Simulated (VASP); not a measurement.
# ZnGa2O4 (Fd-3m) in VASP: settings compared, part 2 of 2

VASP 6.6.1. Earlier steps stand in the parts before.

### Step 3. Band structure, LDA

File INCAR:

```
SYSTEM = ZnGa2O4
PREC = Accurate ; ENCUT = 520
EDIFF = 1E-6 ; ISMEAR = 0
SIGMA = 0.03 ; LREAL = .False.
LASPH = .True. ; NELM = 80
ALGO = Normal ; ISIF = 2
LWAVE = .False. ; LCHARG = .False.
GGA = CA ; KPAR = 4
```

File KPOINTS:

```
Automatic mesh
0
Gamma
  6 6 6
  0 0 0
```

File POSCAR:

```
ZnGa2O4                                 
1.0
    0.0000000000      4.1746942910      4.1746942910
    4.1746942910      0.0000000000      4.1746942910
    4.1746942910      4.1746942910      0.0000000000
  Zn              Ga              O             
     2     4     8
Direct
     0.5000000000000000    0.5000000000000000    0.5000000000000000
     0.7500000000000000    0.7500000000000000    0.7500000000000000
     0.1250000000000000    0.1250000000000000    0.6250000000000000
     0.1250000000000000    0.6250000000000000    0.1250000000000000
     0.6250000000000000    0.1250000000000000    0.1250000000000000
     0.1250000000000000    0.1250000000000000    0.1250000000000000
     0.8863900171037287    0.3408299486888069    0.8863900171037287
     0.3636099828962713    0.3636099828962713    0.9091700513111931
     0.3636099828962713    0.3636099828962713    0.3636099828962713
     0.9091700513111931    0.3636099828962713    0.3636099828962713
     0.8863900171037287    0.8863900171037287    0.8863900171037287
     0.3408299486888069    0.8863900171037287    0.8863900171037287
     0.3636099828962713    0.9091700513111931    0.3636099828962713
     0.8863900171037287    0.8863900171037287    0.3408299486888069
```

KPOINTS_OPT is that of step 2.

Potentials or basis: VASP PAW LDA potentials, release 64 (Zn, Ga_d, O).

Launch:

```sh
cat potpaw_LDA.64/Zn/POTCAR potpaw_LDA.64/Ga_d/POTCAR potpaw_LDA.64/O/POTCAR > POTCAR
mpirun -np 4 vasp_std > vasp.out
```

Run time: 7.1 min. Hardware: 4 MPI ranks of Intel Xeon Platinum 8488C (Sapphire Rapids), shared host; peak memory 0.41 GiB.

It converged, with:

| Item | Value |
| --- | --- |
| Free energy | -90.2429 eV |
| Pressure | -5.6 GPa |
| Largest force | 0.031 eV/Å |
| Band gap on the k mesh | 2.52 eV, indirect (least direct gap 2.71 eV) |
| Band gap along the path | 2.51 eV, indirect (least direct gap 2.71 eV) |

Forces in eV/Å, atoms in the order of the input:
```
Zn   0.000  0.000  0.000
Zn   0.000  0.000  0.000
Ga   0.000  0.000  0.000
Ga   0.000  0.000  0.000
Ga   0.000  0.000  0.000
Ga   0.000  0.000  0.000
O   -0.018  0.018 -0.018
O    0.018  0.018 -0.018
O   -0.018 -0.018 -0.018
O   -0.018  0.018  0.018
O    0.018  0.018  0.018
O    0.018 -0.018 -0.018
O    0.018 -0.018  0.018
O   -0.018 -0.018  0.018
```

Levels at the corners of the path, in eV from the valence-band top:
| point | band 60 | band 61 | band 62 | band 63 | band 64 | band 65 |
| --- | --- | --- | --- | --- | --- | --- |
| Γ | -0.20 | -0.20 | -0.20 | 2.51 | 5.87 | 5.87 |
| X | -0.30 | -0.22 | -0.22 | 6.00 | 6.00 | 7.66 |
| X | -0.30 | -0.22 | -0.22 | 6.00 | 6.00 | 7.66 |
| W | -0.65 | -0.23 | -0.23 | 6.56 | 6.56 | 6.61 |
| W | -0.65 | -0.23 | -0.23 | 6.56 | 6.56 | 6.61 |
| K | -0.58 | -0.35 | -0.05 | 6.27 | 6.28 | 6.45 |
| K | -0.58 | -0.35 | -0.05 | 6.27 | 6.28 | 6.45 |
| Γ | -0.20 | -0.20 | -0.20 | 2.51 | 5.87 | 5.87 |
| Γ | -0.20 | -0.20 | -0.20 | 2.51 | 5.87 | 5.87 |
| L | -0.29 | -0.06 | -0.06 | 5.26 | 5.49 | 7.04 |
| L | -0.29 | -0.06 | -0.06 | 5.26 | 5.49 | 7.04 |
| U | -0.58 | -0.35 | -0.05 | 6.27 | 6.28 | 6.45 |
| U | -0.58 | -0.35 | -0.05 | 6.27 | 6.28 | 6.45 |
| W | -0.65 | -0.23 | -0.23 | 6.56 | 6.56 | 6.61 |
| W | -0.65 | -0.23 | -0.23 | 6.56 | 6.56 | 6.61 |
| L | -0.29 | -0.06 | -0.06 | 5.26 | 5.49 | 7.04 |
| L | -0.29 | -0.06 | -0.06 | 5.26 | 5.49 | 7.04 |
| K | -0.58 | -0.35 | -0.05 | 6.27 | 6.28 | 6.45 |
| U | -0.58 | -0.35 | -0.05 | 6.27 | 6.28 | 6.45 |
| X | -0.30 | -0.22 | -0.22 | 6.00 | 6.00 | 7.66 |

Expect the measured gap to be larger: semilocal functionals such as LDA lack the derivative discontinuity.

### Step 4. Band structure, r2SCAN

INCAR: that of step 3 with these lines changed.

```diff
@@ -7,2 +7,3 @@
 LWAVE = .False. ; LCHARG = .False.
-GGA = CA ; KPAR = 4
+METAGGA = R2SCAN ; LMIXTAU = .True.
+KPAR = 4
```

KPOINTS is that of step 3.

POSCAR is that of step 3.

KPOINTS_OPT is that of step 3.

Potentials or basis: VASP PAW PBE potentials, release 64 (Zn, Ga_d, O).

Launch:

```sh
cat potpaw_PBE.64/Zn/POTCAR potpaw_PBE.64/Ga_d/POTCAR potpaw_PBE.64/O/POTCAR > POTCAR
mpirun -np 4 vasp_std > vasp.out
```

Run time: 22 min. Hardware: 4 MPI ranks of Intel Xeon Platinum 8488C (Sapphire Rapids), shared host; peak memory 0.53 GiB.

Results (log left out):

| Property | Result |
| --- | --- |
| Free energy | -139.5925 eV |
| Pressure | -0.1 GPa |
| Largest force | 0.070 eV/Å |
| Band gap on the k mesh | 3.19 eV, indirect (least direct gap 3.35 eV) |
| Band gap along the path | 3.17 eV, indirect (least direct gap 3.35 eV) |

Forces on the atoms (eV/Å):
```
Zn   0.000  0.000  0.000
Zn   0.000  0.000  0.000
Ga   0.000  0.000  0.000
Ga   0.000  0.000  0.000
Ga   0.000  0.000  0.000
Ga   0.000  0.000  0.000
O   -0.040  0.040 -0.040
O    0.040  0.040 -0.040
O   -0.040 -0.040 -0.040
O   -0.040  0.040  0.040
O    0.040  0.040  0.040
O    0.040 -0.040 -0.040
O    0.040 -0.040  0.040
O   -0.040 -0.040  0.040
```

Levels at the corners of the path, in eV from the valence-band top:
| point | band 59 | band 60 | band 61 | band 62 | band 63 | band 64 | band 65 | band 66 |
| --- | --- | --- | --- | --- | --- | --- | --- | --- |
| Γ | -0.24 | -0.18 | -0.18 | -0.18 | 3.17 | 6.74 | 6.74 | 6.74 |
| X | -0.28 | -0.28 | -0.25 | -0.25 | 6.76 | 6.76 | 8.55 | 8.55 |
| X | -0.28 | -0.28 | -0.25 | -0.25 | 6.76 | 6.76 | 8.55 | 8.55 |
| W | -0.63 | -0.63 | -0.24 | -0.24 | 7.33 | 7.33 | 7.43 | 7.43 |
| W | -0.63 | -0.63 | -0.24 | -0.24 | 7.33 | 7.33 | 7.43 | 7.43 |
| K | -0.67 | -0.59 | -0.36 | -0.05 | 7.04 | 7.06 | 7.24 | 8.42 |
| K | -0.67 | -0.59 | -0.36 | -0.05 | 7.04 | 7.06 | 7.24 | 8.42 |
| Γ | -0.24 | -0.18 | -0.18 | -0.18 | 3.17 | 6.74 | 6.74 | 6.74 |
| Γ | -0.24 | -0.18 | -0.18 | -0.18 | 3.17 | 6.74 | 6.74 | 6.74 |
| L | -0.28 | -0.28 | -0.07 | -0.07 | 6.01 | 6.22 | 7.92 | 8.33 |
| L | -0.28 | -0.28 | -0.07 | -0.07 | 6.01 | 6.22 | 7.92 | 8.33 |
| U | -0.67 | -0.59 | -0.36 | -0.05 | 7.04 | 7.06 | 7.24 | 8.42 |
| U | -0.67 | -0.59 | -0.36 | -0.05 | 7.04 | 7.06 | 7.24 | 8.42 |
| W | -0.63 | -0.63 | -0.24 | -0.24 | 7.33 | 7.33 | 7.43 | 7.43 |
| W | -0.63 | -0.63 | -0.24 | -0.24 | 7.33 | 7.33 | 7.43 | 7.43 |
| L | -0.28 | -0.28 | -0.07 | -0.07 | 6.01 | 6.22 | 7.92 | 8.33 |
| L | -0.28 | -0.28 | -0.07 | -0.07 | 6.01 | 6.22 | 7.92 | 8.33 |
| K | -0.67 | -0.59 | -0.36 | -0.05 | 7.04 | 7.06 | 7.24 | 8.42 |
| U | -0.67 | -0.59 | -0.36 | -0.05 | 7.04 | 7.06 | 7.24 | 8.42 |
| X | -0.28 | -0.28 | -0.25 | -0.25 | 6.76 | 6.76 | 8.55 | 8.55 |

Caveat: the PAW data sets were made with another functional, which shifts forces and pressure a little.

### Step 5. Band structure, PBE, spin-orbit coupling, no magnetisation

INCAR: that of step 4 with these lines changed.

```diff
@@ -7,3 +7,5 @@
 LWAVE = .False. ; LCHARG = .False.
-METAGGA = R2SCAN ; LMIXTAU = .True.
+LNONCOLLINEAR = .True. ; MAGMOM = 0 0 0 0 0 0 0 0 0 0 0 0 0 0 0 0 0 0 0 0 0 0 0 0 0 0 0 0 0 0 0 0 0 0 0 0 0 0 0 0 0 0
+LORBIT = 11 ; LSORBIT = .True.
+GGA_COMPAT = .False. ; GGA = PE
 KPAR = 4
```

File KPOINTS:

```
Automatic mesh
0
Gamma
  4 4 4
  0 0 0
```

POSCAR is that of step 4.

KPOINTS_OPT is that of step 4.

Launch:

```sh
cat potpaw_PBE.64/Zn/POTCAR potpaw_PBE.64/Ga_d/POTCAR potpaw_PBE.64/O/POTCAR > POTCAR
mpirun -np 4 vasp_ncl > vasp.out
```

Wall time 46 min (4 MPI ranks of Intel Xeon Platinum 8488C (Sapphire Rapids), shared host); peak memory 1.1 GiB.

Results (log left out):

* Free energy: -78.0578 eV
* Pressure: 7.7 GPa
* Largest force: 0.101 eV/Å
* Valence electrons inside the program's atomic spheres: Zn 10.81; Ga 11.68; O 5.06

Forces in eV/Å, atoms in the order of the input:
```
Zn   0.000  0.000  0.000
Zn   0.000  0.000  0.000
Ga   0.000  0.000  0.000
Ga   0.000  0.000  0.000
Ga   0.000  0.000  0.000
Ga   0.000  0.000  0.000
O    0.058 -0.058  0.058
O   -0.058 -0.058  0.058
O    0.058  0.058  0.058
O    0.058 -0.058 -0.058
O   -0.058 -0.058 -0.058
O   -0.058  0.058  0.058
O   -0.058  0.058 -0.058
O    0.058  0.058 -0.058
```

### Step 6. Summary

| level | potentials or basis | spin | k mesh | gap on the mesh (eV) | pressure (GPa) | largest force (eV/Å) |
| --- | --- | --- | --- | --- | --- | --- |
| PBE | VASP PAW PBE potentials, release 64 (Zn, Ga_d, O) | off | 6 × 6 × 6 | 2.58 | 7.6 | 0.10 |
| LDA | VASP PAW LDA potentials, release 64 (Zn, Ga_d, O) | off | 6 × 6 × 6 | 2.52 | -5.6 | 0.03 |
| r2SCAN | VASP PAW PBE potentials, release 64 (Zn, Ga_d, O) | off | 6 × 6 × 6 | 3.19 | -0.1 | 0.07 |
| PBE | VASP PAW PBE potentials, release 64 (Zn, Ga_d, O) | SOC, no magnetisation | 4 × 4 × 4 | - | 7.7 | 0.10 |

Alike in all rows: task band structure; cell as given; cutoff (eV) 520; smearing gaussian 0.03 eV.

Caveats: the PAW data sets were made with another functional, which shifts forces and pressure a little (some runs).

Total energies depend on the potentials used, so only differences within one code and one set of settings carry meaning.
